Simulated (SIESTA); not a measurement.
# Bi2Te2S (Tetradymite) under changes of volume

One of the cells (32.482 Å³/atom); the others are scaled copies at fixed shape and fractional positions:

```
Bi Te S
1.0
     2.16272    1.24864   10.02359
    -2.16272    1.24864   10.02359
     0.00000   -2.49729   10.02359
Bi Te S
2 2 1
Direct
  0.39200 0.39200 0.39200
  0.60800 0.60800 0.60800
  0.78800 0.78800 0.78800
  0.21200 0.21200 0.21200
  0.00000 0.00000 0.00000
```

| Item | Value |
| --- | --- |
| Program | SIESTA 5.4.2 |
| Functional | PBEsol |
| Potentials or basis | PseudoDojo 0.4 standard (PBEsol files) |
| Basis | DZP (energy shift 0.003 Ry; two zetas on semicore shells) |
| Grid cutoff | 500 Ry |
| Energy shift | 0.003 Ry |
| k mesh | 5 × 5 × 5 |
| Occupations | fermi-dirac, width 0.05 eV |
| Spin | no spin polarisation |

| volume (Å³/atom) | energy over the lowest point (meV/atom) | pressure (GPa) | gap on the mesh (eV) | largest force (eV/Å) |
| --- | --- | --- | --- | --- |
| 30.533 | 0.00 | 0.1 | 0.10 | 0.181 |
| 31.183 | 2.27 | -1.1 | 0.13 | 0.325 |
| 31.832 | 9.08 | -2.2 | 0.16 | 0.444 |
| 32.482 | 20.00 | -3.2 | 0.18 | 0.550 |
| 33.132 | 34.55 | -4.0 | 0.20 | 0.668 |
| 33.781 | 52.34 | -4.8 | 0.22 | 0.759 |
| 34.431 | ? | ? | ? | ? |

What does the run at 34.431 Å³/atom give?

Energy over the lowest point 73.04 meV/atom; pressure -5.4 GPa; gap on the mesh 0.24 eV; largest force 0.847 eV/Å.

Worked out: A Birch-Murnaghan fit of order 3 (a polynomial in V^(-2/3)) to the other rows has its minimum at 30.56 Å³/atom with B0 = V·E''(V) = 59 GPa and B' = 4.3 at fixed shape and positions, which overstates the stiffness. It gives 73.07 meV/atom at 34.431 Å³/atom, against the run's 73.04, and -dE/dV = -5.4 GPa, against -5.4. A straight line through the other rows of the gap, of slope 1.17 eV per unit of ln V (its deformation potential), extrapolates to 0.25 eV, against the run's 0.24.

Energies are extrapolated to zero smearing.

Caveats: spin-orbit coupling is left out, which as a rule narrows the gap of such compounds by several tenths of an eV; an odd mesh through Γ misses points on the zone boundary, where band edges often lie; the basis of atomic orbitals isn't converged, which shifts pressures, moduli and gaps.

Cost: 7 timed runs behind this (PBEsol single point; inputs of 5 atoms) needed 5 to 5.7 min of wall time each (median 5.4 min), on one thread of Arm Neoverse V2. Launch command of the longest: `siesta Bi2Te2S.fdf > Bi2Te2S.out 2>&1`. The hosts were shared, so the times are rough.
